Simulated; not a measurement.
## ThCo5: levels along high-symmetry lines

```yaml
crystal:
  lattice:
    - [4.99900, 0.00000, 0.00000]
    - [-2.49950, 4.32926, 0.00000]
    - [0.00000, 0.00000, 4.00150]
  atoms:
    - { symbol: Th, position: [0.00000, 0.00000, 0.00000] }
    - { symbol: Co, position: [0.50000, 0.00000, 0.50000] }
    - { symbol: Co, position: [0.50000, 0.50000, 0.50000] }
    - { symbol: Co, position: [0.00000, 0.50000, 0.50000] }
    - { symbol: Co, position: [0.33333, 0.66667, 0.00000] }
    - { symbol: Co, position: [0.66667, 0.33333, 0.00000] }
```

Atom numbers follow the list: Th1, Co2, Co3, Co4, Co5, Co6.

The cell comes from COD entry 1524305, which wasn't checked; take it as a given geometry.

Other magnetic orders may lie lower; this is the state that the run reached.

No spin–orbit coupling, which matters for the heavy atoms here.

Theory: DFT, PBE, all-electron LAPW, scalar-relativistic.

Sampling and basis: a Γ-centred 8×8×9 k mesh, Fermi–Dirac smearing of 0.05 eV, basis error target 0.5 meV/atom, spin-polarised from start moments Co2 2, Co3 2, Co4 2, Co5 2, Co6 2 μB, ending with a cell moment of 6.38 μB.

Points in fractions of the reciprocal vectors of this cell: Γ (0, 0, 0), M (0.5, 0, 0), K (0.333, 0.333, 0), A (0, 0, 0.5), L (0.5, 0, 0.5), H (0.333, 0.333, 0.5). The path joins them by straight lines in the order Γ–M–K–Γ–A–L–H–A–L; legs that retrace an earlier one aren't tabulated. Energies are in eV from the Fermi level.

Question: Metal or insulator at this level of theory?

Answer: No gap opens: metallic or semimetallic.

Question: Tabulate bands 66 to 71 of the spin-up channel, counted from the lowest band of the run, along the path.

Answer: 
```json
{"k (1/Å)": "0.00", "point": "Γ", "band 66": "-0.38", "band 67": "-0.01", "band 68": "0.95", "band 69": "0.95", "band 70": "1.09", "band 71": "1.69"}
{"k (1/Å)": "0.18", "point": "", "band 66": "-0.40", "band 67": "-0.38", "band 68": "1.01", "band 69": "1.09", "band 70": "1.22", "band 71": "1.55"}
{"k (1/Å)": "0.36", "point": "", "band 66": "-0.84", "band 67": "-0.38", "band 68": "0.42", "band 69": "1.20", "band 70": "1.45", "band 71": "2.09"}
{"k (1/Å)": "0.54", "point": "", "band 66": "-1.08", "band 67": "-0.38", "band 68": "-0.05", "band 69": "1.51", "band 70": "1.66", "band 71": "2.34"}
{"k (1/Å)": "0.73", "point": "M", "band 66": "-1.14", "band 67": "-0.38", "band 68": "-0.21", "band 69": "1.67", "band 70": "1.75", "band 71": "2.44"}
{"k (1/Å)": "0.83", "point": "", "band 66": "-1.13", "band 67": "-0.38", "band 68": "-0.29", "band 69": "1.56", "band 70": "1.80", "band 71": "2.37"}
{"k (1/Å)": "0.94", "point": "", "band 66": "-1.11", "band 67": "-0.49", "band 68": "-0.38", "band 69": "1.37", "band 70": "1.93", "band 71": "2.38"}
{"k (1/Å)": "1.04", "point": "", "band 66": "-1.06", "band 67": "-0.72", "band 68": "-0.38", "band 69": "1.24", "band 70": "2.12", "band 71": "2.44"}
{"k (1/Å)": "1.14", "point": "K", "band 66": "-1.00", "band 67": "-0.88", "band 68": "-0.38", "band 69": "1.19", "band 70": "2.35", "band 71": "2.35"}
{"k (1/Å)": "1.35", "point": "", "band 66": "-0.91", "band 67": "-0.56", "band 68": "-0.38", "band 69": "1.28", "band 70": "1.90", "band 71": "2.34"}
{"k (1/Å)": "1.56", "point": "", "band 66": "-0.78", "band 67": "-0.38", "band 68": "0.08", "band 69": "1.24", "band 70": "1.55", "band 71": "2.12"}
{"k (1/Å)": "1.77", "point": "", "band 66": "-0.46", "band 67": "-0.38", "band 68": "0.89", "band 69": "1.12", "band 70": "1.25", "band 71": "1.66"}
{"k (1/Å)": "1.98", "point": "Γ", "band 66": "-0.38", "band 67": "-0.01", "band 68": "0.95", "band 69": "0.95", "band 70": "1.09", "band 71": "1.69"}
{"k (1/Å)": "2.18", "point": "", "band 66": "-0.41", "band 67": "0.03", "band 68": "0.41", "band 69": "0.85", "band 70": "0.85", "band 71": "1.54"}
{"k (1/Å)": "2.38", "point": "", "band 66": "-0.84", "band 67": "-0.41", "band 68": "0.18", "band 69": "0.55", "band 70": "0.55", "band 71": "1.05"}
{"k (1/Å)": "2.57", "point": "", "band 66": "-0.90", "band 67": "-0.41", "band 68": "0.08", "band 69": "0.08", "band 70": "0.49", "band 71": "0.63"}
{"k (1/Å)": "2.77", "point": "A", "band 66": "-0.50", "band 67": "-0.41", "band 68": "-0.41", "band 69": "-0.41", "band 70": "0.46", "band 71": "0.46"}
{"k (1/Å)": "2.95", "point": "", "band 66": "-0.56", "band 67": "-0.41", "band 68": "-0.13", "band 69": "-0.10", "band 70": "0.38", "band 71": "0.69"}
{"k (1/Å)": "3.13", "point": "", "band 66": "-0.91", "band 67": "-0.42", "band 68": "-0.13", "band 69": "0.24", "band 70": "0.67", "band 71": "1.10"}
{"k (1/Å)": "3.31", "point": "", "band 66": "-0.60", "band 67": "-0.51", "band 68": "-0.43", "band 69": "0.25", "band 70": "1.43", "band 71": "1.50"}
{"k (1/Å)": "3.49", "point": "L", "band 66": "-0.76", "band 67": "-0.43", "band 68": "-0.19", "band 69": "-0.05", "band 70": "1.55", "band 71": "1.92"}
{"k (1/Å)": "3.60", "point": "", "band 66": "-0.83", "band 67": "-0.46", "band 68": "-0.12", "band 69": "-0.04", "band 70": "1.63", "band 71": "1.78"}
{"k (1/Å)": "3.70", "point": "", "band 66": "-0.91", "band 67": "-0.53", "band 68": "0.01", "band 69": "0.05", "band 70": "1.39", "band 71": "1.83"}
{"k (1/Å)": "3.81", "point": "", "band 66": "-0.84", "band 67": "-0.64", "band 68": "0.13", "band 69": "0.25", "band 70": "0.90", "band 71": "2.00"}
{"k (1/Å)": "3.91", "point": "H", "band 66": "-0.75", "band 67": "-0.75", "band 68": "0.33", "band 69": "0.44", "band 70": "0.44", "band 71": "2.05"}
{"k (1/Å)": "4.12", "point": "", "band 66": "-0.76", "band 67": "-0.55", "band 68": "-0.34", "band 69": "0.62", "band 70": "0.95", "band 71": "1.90"}
{"k (1/Å)": "4.33", "point": "", "band 66": "-0.72", "band 67": "-0.62", "band 68": "-0.26", "band 69": "0.46", "band 70": "0.71", "band 71": "1.45"}
{"k (1/Å)": "4.54", "point": "", "band 66": "-0.49", "band 67": "-0.48", "band 68": "-0.04", "band 69": "-0.02", "band 70": "0.29", "band 71": "0.81"}
{"k (1/Å)": "4.75", "point": "A", "band 66": "-0.50", "band 67": "-0.41", "band 68": "-0.41", "band 69": "-0.41", "band 70": "0.46", "band 71": "0.46"}
```

Timing: the run behind this (6 atoms in its input) took 16 min of wall time on 2 threads (processor not recorded). The program was a development build.
